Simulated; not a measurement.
Level of theory: DFT PBE, scalar-relativistic, plane waves, PAW. Settings: cutoff 420 eV, Γ-centred meshes spaced at most about 0.3 Å⁻¹, and about 0.25 Å⁻¹ or finer for metals (2π included), Gaussian smearing. Spin is collinear in cells that carry moments; the others ran without spin or lost their moments.

Each guess is relaxed in cell and atoms at zero pressure, on a coarse mesh first where it starts far from rest and then on a converged one. The steps can't lower the symmetry of the start, but it can rise. Energies are static (0 K, no zero-point motion).

Two unrelaxed guesses for Ti2Ag:

A.

```
CELL_PARAMETERS angstrom
2.81210 0.00000 0.00000
0.00000 2.81210 0.00000
0.00000 0.00000 5.80206
ATOMIC_POSITIONS crystal
Ti 0.50000 0.50000 0.29500
Ti 0.50000 0.50000 0.70500
Ag 0.00000 0.00000 0.00000
```

B.

```
CELL_PARAMETERS angstrom
3.22091 0.00000 0.00000
-1.61045 2.78939 0.00000
0.00000 0.00000 5.90555
ATOMIC_POSITIONS crystal
Ti 0.00000 0.00000 0.33764
Ti 0.00000 0.00000 0.66236
Ag 0.00000 0.00000 0.00000
```

Question: Which guess leads to the lower structure, and by how much?

Answer: A ends lower, by 99 meV/atom. A: P4/mmm at 15.3 Å³/atom → P4/mmm at 18.3 Å³/atom; B: P6/mmm at 17.7 Å³/atom → P6/mmm at 18.4 Å³/atom. Counting all near atoms (those within 1.25 times the shortest distance at each site), the end of A has Ti 9, Ag 12 and the end of B has Ti 8, Ag 8. End of A. Conventional cell: a = 2.816 Å, c = 6.912 Å. Ti has 1 Ti at 2.61 Å, 4 Ti at 2.82 Å and 4 Ag at 2.93 Å; Ag has 4 Ag at 2.82 Å and 8 Ti at 2.93 Å. End of B. Conventional cell: a = 2.780 Å, c = 8.259 Å. Ti has 7 Ti at 2.75–2.78 Å and 1 Ag at 2.76 Å; Ag is surrounded by 2 Ti at 2.76 Å and 6 Ag at 2.78 Å.

Ends held by symmetry can be saddle points. Neither end is the lowest form computed: that has Ti and Ag ordered on fcc sites, space group I4/mmm (No. 139), is reached from a Materials Project cell and lies 0.42 eV/atom below the better end. Even the lowest of the cells shown lies +0.36 eV/atom against the elements. The magnetic state reached may not be the lowest. Some candidate types were left out of the draw beforehand, so a known form may be missing.
